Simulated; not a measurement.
What moves the pressure of SrHg?

```yaml
crystal:
  lattice:
    - [3.95500, 0.00000, 0.00000]
    - [0.00000, 3.95500, 0.00000]
    - [0.00000, 0.00000, 3.95500]
  atoms:
    - { symbol: Sr, position: [0.50000, 0.50000, 0.50000] }
    - { symbol: Hg, position: [0.00000, 0.00000, 0.00000] }
```

Atoms are numbered in the order listed.

The cell is COD entry 1523313, as deposited and not checked against the literature; nothing was relaxed.

These are results of DFT, PBE, all-electron LAPW, scalar-relativistic, not measurements.

Settings: a Γ-centred 8×8×8 k mesh, Fermi–Dirac smearing of 0.08 eV, basis error target 1 meV/atom, no spin polarisation.

Spin–orbit coupling is off unless a change turns it on.

In this reference run the pressure is 1.3 GPa (positive in compression). Each change below is made alone, on the same k mesh, with fractional coordinates held unless an atom is moved; x, y and z are the Cartesian axes.

Problem. Order the changes by the shift of the pressure, most negative first.
A. no relativity
B. functional lda
C. volume scaled by 0.97
D. functional r2scan
E. spin-orbit coupling on
F. functional pbesol

Solution. B (-4.0 GPa), F (-2.2 GPa), D (-1.1 GPa), E (-0.4 GPa), C (+1.1 GPa), A (+4.2 GPa).

Cost: 7 timed runs behind this (inputs of 2 atoms) took 7.2 to 88 s of wall time each (median 10 s), on one thread (processor not recorded). Launch command of the longest: `dft run input.yaml --threads 1 --pin off --max-ram 2048MiB --backend cpu --events-out ev --progress --plain --runs-dir out`. The program was a development build.
